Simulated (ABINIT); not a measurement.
# CaSi2 (P-3m1) in ABINIT: notebook, part 2 of 2

ABINIT 10.8.3 (patched build). Earlier steps stand in the parts before.

## (3) Band structure, rPW86PBE

run.abi

```
ndtset 2

pp_dirpath "./"
pseudos "Ca.GGA_PBE-JTH.xml, Si.GGA_PBE-JTH.xml"

acell 3*1.0 Angstrom
rprim
     3.8500000000     0.0000000000     0.0000000000
    -1.9250000000     3.3341978046     0.0000000000
     0.0000000000     0.0000000000     5.2000000000
ntypat 2
znucl 20 14
natom 3
typat 1 2 2
xred
     0.0000000000     0.0000000000     0.0000000000
     0.6666666667     0.3333333333     0.6000000000
     0.3333333333     0.6666666667     0.4000000000

ecut 19.0
pawecutdg 38.0

ixc -144130

occopt 3
tsmear 0.00183747

nstep 100

iomode 3
prtwf 0
prteig 0
prtebands 0
enunit 1
prtden1 1

kptopt1 1
ngkpt1 8 8 5
nshiftk1 1
shiftk1 0.0 0.0 0.0
nband1 13
tolvrs1 1.0e-9

iscf2 -2
getden2 1
nband2 19
nbdbuf2 4
tolwfr2 1.0e-11
kptopt2 -7
ndivsm2 8
prteig2 1
prtvol2 -3
kptbounds2
     0.0000000000     0.0000000000     0.0000000000
     0.5000000000     0.0000000000     0.0000000000
     0.3333333333     0.3333333333     0.0000000000
     0.0000000000     0.0000000000     0.0000000000
     0.0000000000     0.0000000000     0.5000000000
     0.5000000000     0.0000000000     0.5000000000
     0.3333333333     0.3333333333     0.5000000000
     0.0000000000     0.0000000000     0.5000000000
```

Potentials or basis: JTH PAW PBE v2.0.

The run is started by

```sh
$ abinit run.abi > log 2>&1
```

run.abo:

```text
.Version 10.8.3 of ABINIT
 DATASET    1 : space group P-3 m 1 (#164); Bravais hP (primitive hexag.)
================================================================================
 Values of the parameters that define the memory need for DATASET  1.
     intxc =       0    ionmov =       0      iscf =      17    lmnmax =      18
     lnmax =       6     mgfft =      40  mpssoang =       3    mqgrid =    3001
     natom =       3  nloc_mem =       2    nspden =       1   nspinor =       1
    nsppol =       1      nsym =      12    n1xccc =       1    ntypat =       2
    occopt =       3   xclevel =       2
       mpw =        1801          nfft =       36000          nkpt =          40
 PAW method is used; the additional fine FFT grid is defined by:
   mgfftf=        60    nfftf =    121500
================================================================================
================================================================================

 DATASET    2 : space group P-3 m 1 (#164); Bravais hP (primitive hexag.)
================================================================================
 Values of the parameters that define the memory need for DATASET  2.
     intxc =       0    ionmov =       0      iscf =      -2    lmnmax =      18
     lnmax =       6     mgfft =      40  mpssoang =       3    mqgrid =    3001
     natom =       3  nloc_mem =       2    nspden =       1   nspinor =       1
    nsppol =       1      nsym =      12    n1xccc =       1    ntypat =       2
    occopt =       3   xclevel =       2
       mpw =        1809          nfft =       36000          nkpt =          86
 PAW method is used; the additional fine FFT grid is defined by:
   mgfftf=        60    nfftf =    121500
================================================================================
================================================================================

--------------------------------------------------------------------------------
------------- Echo of variables that govern the present computation ------------
--------------------------------------------------------------------------------
 -outvars: echo values of preprocessed input variables --------
            acell      1.8897261259E+00  1.8897261259E+00  1.8897261259E+00 Bohr
              amu      4.00780000E+01  2.80855000E+01
             ecut      1.90000000E+01 Hartree
           enunit           1
           getden1          0
           getden2          1
             iscf1         17
             iscf2         -2
              ixc     -144130
           jdtset        1    2
           kptopt1          1
           kptopt2         -7
         kptrlatt        8    0    0      0    8    0      0    0    5
          kptrlen1     4.91328793E+01
          kptrlen2     3.00000000E+01
            natom           3
            nband1         13
            nband2         19
           nbdbuf1          0
           nbdbuf2          4
           ndtset           2
           ndivsm1          0
           ndivsm2          8
            ngfft          30      30      40
          ngfftdg          45      45      60
             nkpt1         40
             nkpt2         86
            nstep         100
             nsym          12
           ntypat           2
           occopt           3
        pawecutdg      3.80000000E+01 Hartree
         pawxcdev           0
        prtebands           0
           prteig1          0
           prteig2          1
           prtvol1          0
           prtvol2         -3
            prtwf           0
            rprim      3.8500000000E+00  0.0000000000E+00  0.0000000000E+00
[... 964 lines left out ...]
  7.38E-12  4.37E-11  1.18E-11
 -1.3036E+00 -6.0771E-01 -6.0189E-01 -6.0189E-01 -1.7518E-01  3.7206E-04
  2.0427E-01  2.0427E-01  2.6945E-01  2.6945E-01  2.7099E-01  2.7556E-01
  3.0390E-01  3.1790E-01  3.1790E-01  4.3581E-01  4.3581E-01  4.8894E-01
  5.0405E-01

--- !ResultsGS
iteration_state: {dtset: 2, }
comment   : Summary of ground state results
lattice_vectors:
- [  7.2754456,   0.0000000,   0.0000000, ]
- [ -3.6377228,   6.3007207,   0.0000000, ]
- [  0.0000000,   0.0000000,   9.8265759, ]
lattice_lengths: [   7.27545,    7.27545,    9.82658, ]
lattice_angles: [ 90.000,  90.000, 120.000, ] # degrees, (23, 13, 12)
lattice_volume:   4.5045565E+02
convergence: {deltae:  0.000E+00, res2:  0.000E+00, residm:  1.000E-11, diffor:  0.000E+00, }
etotal    :  -4.51567368E+01
entropy   :   0.00000000E+00
fermie    :   2.36957333E-01
cartesian_stress_tensor: null
pressure_GPa: null
xred      :
- [  0.0000E+00,   0.0000E+00,   0.0000E+00, Ca]
- [  6.6667E-01,   3.3333E-01,   6.0000E-01, Si]
- [  3.3333E-01,   6.6667E-01,   4.0000E-01, Si]
cartesian_forces: null
force_length_stats: {min: null, max: null, mean: null, }
...

 Integrated electronic density in atomic spheres:
 ------------------------------------------------
 Atom  Sphere_radius  Integrated_density
    1        1.91415          7.43359393
    2        1.90945          1.51438863
    3        1.90945          1.51438863

================================================================================

 ----iterations are completed or convergence reached----

 Mean square residual over all n,k,spin=   71.079E-13; max=  99.996E-13
 reduced coordinates (array xred) for    3 atoms
       0.000000000000      0.000000000000      0.000000000000
       0.666666666667      0.333333333333      0.600000000000
       0.333333333333      0.666666666667      0.400000000000

 cartesian coordinates (angstrom) at end:
    1      0.00000000000000     0.00000000000000     0.00000000000000
    2      1.92500000000000     1.11139926820000     3.12000000000000
    3     -0.00000000000000     2.22279853640000     2.08000000000000
 length scales=  1.889726125908  1.889726125908  1.889726125908 bohr
              =  1.000000000000  1.000000000000  1.000000000000 angstroms
 Eigenvalues (   eV  ) for nkpt=  86  k points:
 kpt#   1, nband= 19, wtk=  1.00000, kpt=  0.0000  0.0000  0.0000 (reduced coord)
 -35.47185  -16.52749  -16.37838  -16.37838   -5.04304    1.64584    3.73777    5.23367
   5.23367    8.16316    8.77076    8.77076    9.20485    9.23122    9.23122    9.43916
   9.43916   13.14351   13.55140
 kpt#   2, nband= 19, wtk=  1.00000, kpt=  0.0357  0.0000  0.0000 (reduced coord)
 -35.47171  -16.52729  -16.38026  -16.37888   -5.02728    1.64604    3.75568    5.10852
   5.20780    8.26275    8.59581    8.73582    9.21319    9.31872    9.35107    9.43635
   9.45594   12.95324   13.57903
 kpt#   3, nband= 19, wtk=  1.00000, kpt=  0.0714  0.0000  0.0000 (reduced coord)
 -35.47127  -16.52634  -16.38552  -16.38011   -4.98008    1.64505    3.80887    4.78695
   5.13422    8.26556    8.52599    8.67249    9.21065    9.31453    9.41639    9.54974
   9.72112   12.68236   13.65623
 kpt#   4, nband= 19, wtk=  1.00000, kpt=  0.1071  0.0000  0.0000 (reduced coord)
 -35.47056  -16.52478  -16.39383  -16.38193   -4.90166    1.63724    3.89568    4.36423
   5.02320    7.96166    8.61224    8.69888    9.17727    9.29444    9.41559    9.85066
  10.06943   12.46181   13.77850
 kpt#   5, nband= 19, wtk=  1.00000, kpt=  0.1429  0.0000  0.0000 (reduced coord)
[... 313 lines left out ...]
   6.62317    7.52506    7.67653    8.20519    8.65302    8.71324    9.44470   11.41818
  11.80337   12.86832   13.53523
 kpt#  84, nband= 19, wtk=  1.00000, kpt=  0.0417  0.0417  0.5000 (reduced coord)
 -35.47115  -16.53506  -16.38521  -16.37977   -4.70962    0.07133    4.95538    5.34116
   6.85546    7.45040    7.59045    7.91839    8.61238    8.64948    8.92735   11.61071
  11.84582   13.08863   13.92273
 kpt#  85, nband= 19, wtk=  1.00000, kpt=  0.0208  0.0208  0.5000 (reduced coord)
 -35.47160  -16.53625  -16.38000  -16.37862   -4.75253    0.02558    5.37856    5.50163
   7.09461    7.37767    7.52361    7.63081    8.40080    8.64966    8.68623   11.78404
  11.85687   13.25011   13.83024
 kpt#  86, nband= 19, wtk=  1.00000, kpt=  0.0000  0.0000  0.5000 (reduced coord)
 -35.47175  -16.53656  -16.37817  -16.37817   -4.76685    0.01012    5.55841    5.55841
   7.33213    7.33213    7.37403    7.49830    8.26953    8.65055    8.65055   11.85902
  11.85902   13.30475   13.71599

== END DATASET(S) ==============================================================
================================================================================

 -outvars: echo values of variables after computation  --------
            acell      1.8897261259E+00  1.8897261259E+00  1.8897261259E+00 Bohr
           etotal1    -4.5156736797E+01
            fcart1     9.8693436410E-29  5.6980682078E-29 -0.0000000000E+00
                       6.1683397756E-29  7.8348437858E-29 -1.4838666451E-02
                      -1.6037683417E-28 -1.3532911994E-28  1.4838666451E-02
            rprim      3.8500000000E+00  0.0000000000E+00  0.0000000000E+00
                      -1.9250000000E+00  3.3341978046E+00  0.0000000000E+00
                       0.0000000000E+00  0.0000000000E+00  5.2000000000E+00
           strten1    -5.7741199675E-05 -5.7741199715E-05  7.9154273405E-05
                       0.0000000000E+00  0.0000000000E+00  0.0000000000E+00
           xangst      0.0000000000E+00  0.0000000000E+00  0.0000000000E+00
                       1.9250000000E+00  1.1113992682E+00  3.1200000000E+00
                      -3.5473261768E-17  2.2227985364E+00  2.0800000000E+00
             xred      0.0000000000E+00  0.0000000000E+00  0.0000000000E+00
                       6.6666666667E-01  3.3333333333E-01  6.0000000000E-01
                       3.3333333333E-01  6.6666666667E-01  4.0000000000E-01
 Calculation completed.
```

Wall time 3.1 min (1 thread of Arm Neoverse V2, shared host); peak memory 0.15 GiB.

What came out:

- Free energy: -1228.7774 eV
- Pressure: 0.4 GPa
- Largest force: 0.763 eV/Å
- Band gap on the k mesh: none (metal or under the smearing width)
- Valence electrons inside the program's atomic spheres: Ca 7.43; Si 1.51

Forces on the atoms (eV/Å):
```
Ca   0.000  0.000  0.000
Si   0.000  0.000 -0.763
Si   0.000  0.000  0.763
```

Stress tensor (GPa, compression positive):
```
 1.70  0.00  0.00
 0.00  1.70  0.00
 0.00  0.00 -2.33
```

Levels at the corners of the path, in eV from the Fermi level:
```csv
point,band 5,band 6,band 7,band 8,band 9,band 10,band 11,band 12,band 13,band 14
Γ,-11.49,-4.80,-2.71,-1.21,-1.21,1.72,2.32,2.32,2.76,2.78
M,-9.10,-7.70,-3.49,-2.54,-1.32,-0.08,0.67,1.33,1.51,4.14
K,-8.13,-8.13,-4.98,-2.44,-2.44,1.07,1.07,2.13,3.33,4.51
Γ,-11.49,-4.80,-2.71,-1.21,-1.21,1.72,2.32,2.32,2.76,2.78
A,-11.21,-6.44,-0.89,-0.89,0.88,0.88,0.93,1.05,1.82,2.20
L,-9.15,-7.41,-3.59,-2.89,-2.74,0.78,1.29,1.99,3.36,3.59
H,-8.13,-8.13,-4.59,-2.81,-2.81,0.21,2.24,2.24,3.60,3.60
A,-11.21,-6.44,-0.89,-0.89,0.88,0.88,0.93,1.05,1.82,2.20
```

Caveat: the PAW data sets were made with another functional, which shifts forces and pressure a little.

## (4) The reference run

An earlier run on the cell as given: functional PBE; potentials or basis JTH PAW PBE v2.0; cutoff 517 eV; k mesh 8 × 8 × 5; occupations fermi-dirac, width 0.05 eV; no spin polarisation.

- Pressure: -1.3 GPa
- Largest force: 0.858 eV/Å
- Band gap on the k mesh: none (metal or under the smearing width)
- Valence electrons inside the program's atomic spheres: Ca 7.43; Si 1.49

## (5) Overview

```csv
task,level,gap on the mesh (eV),pressure (GPa),largest force (eV/Å)
band structure,SOGGA,none,-3.7,0.90
band structure,rPW86PBE,none,0.4,0.76
single point,PBE,none,-1.3,0.86
```

Alike in all rows: potentials or basis JTH PAW PBE v2.0; no spin polarisation; cell as given; k mesh 8 × 8 × 5; cutoff (eV) 517; smearing fermi-dirac 0.05 eV.

Every run on the cell as given and a fine mesh finds a metal. The pressure there spans -3.7 GPa (SOGGA) to 0.4 GPa (rPW86PBE); a positive pressure means that this level wants a larger cell, a negative one a smaller.

Caveats: the PAW data sets were made with another functional, which shifts forces and pressure a little (some runs).

Total energies depend on the potentials used, so only differences within one code and one set of settings carry meaning.
